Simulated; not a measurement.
Write the native input for the program that does the following.

* Task: single point
* Functional: PBE
* Potentials or basis: built-in PAW
* Cutoff: 420 eV (not typed: the program's choice for these potentials)
* k mesh: 7 × 7 × 7
* Occupations: fermi-dirac, width 0.05 eV
* Spin: no spin polarisation

In2SbAs:

```
Sb In As
1.0
     2.26983    1.31049    7.40137
    -2.26983    1.31049    7.40137
     0.00000   -2.62098    7.40137
Sb In As
1 2 1
Direct
  0.63387 0.62413 0.61144
  0.49710 0.49458 0.49111
  0.00015 0.99441 0.01803
  0.12238 0.12699 0.12438
```

The cell comes from a database or a generator and needn't be the stable form of this composition.

The cell isn't the ideal one: atoms moved at random, drawn with an rms of 0.05 Å.

The input as run:

input.yaml

```yaml
crystal:
  lattice:
    - [2.2698330372, 1.3104887151, 7.4013705548]
    - [-2.2698330372, 1.3104887151, 7.4013705548]
    - [0.0, -2.6209774301, 7.4013705548]
  atoms:
    - { symbol: Sb, position: [0.633867, 0.624128, 0.61144] }
    - { symbol: In, position: [0.497099, 0.494577, 0.491105] }
    - { symbol: In, position: [0.000155, -0.005594, 0.018032] }
    - { symbol: As, position: [0.122383, 0.126986, 0.124381] }
hamiltonian:
  xc: pbe
  pseudopotentials: { kind: paw }
kpoints:
  mp_grid: { grid: [7, 7, 7] }
scf:
  occupations: { method: fermi_dirac, width: 0.05 }
output:
  forces: true
  stress: true
  eigenvalues: true
  write_density: true
  write_potential: true
  elf: true
  volumetric_format: npy
```

Potentials or basis: built-in PAW.

Command:

```bash
$ dft run input.yaml --threads 2 --pin off --max-ram 5120MiB --backend cpu --events-out ev --progress --plain --runs-dir out
```

It gave:

| Quantity | Value |
| --- | --- |
| Pressure | 0.1 GPa |
| Largest force | 0.701 eV/Å |
| Band gap on the k mesh | 0.11 eV, direct |

Caveat: odd divisions of the mesh miss points on the zone boundary, where band edges often lie, so the gap on the mesh can be too wide; spin-orbit coupling is left out, which moves the levels of the heavy elements.

It took 34 s on 2 threads of Intel(R) Xeon(R) Platinum 8488C (Sapphire Rapids), with other jobs on the host, peak memory 0.86 GiB.
